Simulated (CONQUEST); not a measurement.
# Sn under changes of volume

One of the cells (33.803 Å³/atom); the others are scaled copies at fixed shape and fractional positions:

```
Sn
1.0
     4.57264    0.00000    0.00000
     0.00000    4.57264    0.00000
     0.00000    0.00000    6.46669
Sn
4
Direct
  0.00000 0.50000 0.25000
  0.50000 0.00000 0.75000
  0.00000 0.00000 0.50000
  0.50000 0.50000 0.00000
```

This isn't the form of Sn at room conditions, which is tetragonal (white tin).

| Property | Result |
| --- | --- |
| Program | CONQUEST 1.3 |
| Functional | PBE |
| Potentials or basis | PseudoDojo NC PBE, SZP, grid of 48 × 48 × 64 points |
| k mesh | 6 × 6 × 4 |
| Occupations | fermi-dirac, width 0.05 eV |
| Spin | no spin polarisation |

| volume (Å³/atom) | energy over the lowest point (meV/atom) | pressure (GPa) |
| --- | --- | --- |
| 31.775 | 150.97 | 9.6 |
| 32.451 | ? | ? |
| 33.127 | 80.28 | 7.1 |
| 33.803 | 53.04 | 5.8 |
| 34.479 | 31.42 | 4.6 |
| 35.155 | 13.84 | 3.7 |
| 35.831 | 0.00 | 2.8 |

Q: What does the run at 32.451 Å³/atom give?

A: Energy over the lowest point 113.07 meV/atom; pressure 8.5 GPa.

Worked out: A Birch-Murnaghan fit of order 3 (a polynomial in V^(-2/3)) to the other rows has no minimum within the range. It gives 112.46 meV/atom at 32.451 Å³/atom, against the run's 113.07, and -dE/dV = 8.4 GPa, against 8.5.

Energies are extrapolated to zero smearing.

Caveats: the atomic basis is small; the basis of atomic orbitals isn't converged, which shifts pressures, moduli and gaps; the run breaks the cell's symmetry a little.

Timing: 7 timed runs behind this (PBE equation of state) took 30 to 36 s of wall time each (median 32 s), on one thread of Intel Xeon Platinum 8375C (Ice Lake). Launch command: `Conquest`. The hosts were shared with other jobs, which can slow a run.
